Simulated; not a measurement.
# Ti3Nb under changes of volume

One of the cells (17.655 Å³/atom); the others are scaled copies at fixed shape and fractional positions:

```xyz
4
Lattice="4.1334 0.0000 0.0000 0.0000 4.1334 0.0000 0.0000 0.0000 4.1334" Properties=species:S:1:pos:R:3 pbc="T T T"
Nb    0.0000    0.0000    0.0000
Ti    2.0667    2.0667    0.0000
Ti    2.0667    0.0000    2.0667
Ti    0.0000    2.0667    2.0667
```

The cell comes from a database or a generator and needn't be the stable form of this composition.

- Program: an electronic-structure code
- Functional: LDA
- Potentials or basis: built-in PAW
- Cutoff: 420 eV (not typed: the program's choice for these potentials)
- k mesh: 7 × 7 × 7
- Occupations: fermi-dirac, width 0.05 eV
- Spin: no spin polarisation

```csv
volume (Å³/atom),energy over the lowest point (meV/atom),pressure (GPa)
16.596,0.00,-2.0
16.949,?,?
17.302,20.83,-7.0
17.655,39.07,-9.2
18.008,61.88,-11.2
18.361,88.78,-13.0
18.715,119.40,-14.6
```

**Question.** What does the run at 16.949 Å³/atom give?

**Answer.** Energy over the lowest point 7.62 meV/atom; pressure -4.6 GPa.

Worked out: A Birch-Murnaghan fit of order 3 (a polynomial in V^(-2/3)) to the other rows has its minimum at 16.35 Å³/atom, just outside them, with B0 = V·E''(V) = 142 GPa and B' = 4.0. It gives 7.60 meV/atom at 16.949 Å³/atom, against the run's 7.62, and -dE/dV = -4.8 GPa, against -4.6.

Energies are extrapolated to zero smearing.

Caveats: the PAW data sets come from PBE, with cores solved anew for the run's functional, which leaves a small shift of forces and pressure.

Run times: 7 timed runs behind this (LDA single point; inputs of 4 atoms) took 1.5 to 2.1 s of wall time each (median 1.6 s), on 2 threads of Intel Xeon Platinum 8375C (Ice Lake). Launch command: `dft run input.yaml --threads 2 --pin off --max-ram 5632MiB --backend cpu --events-out ev --progress --plain --runs-dir out`. The hosts were shared, and the program was a development build.
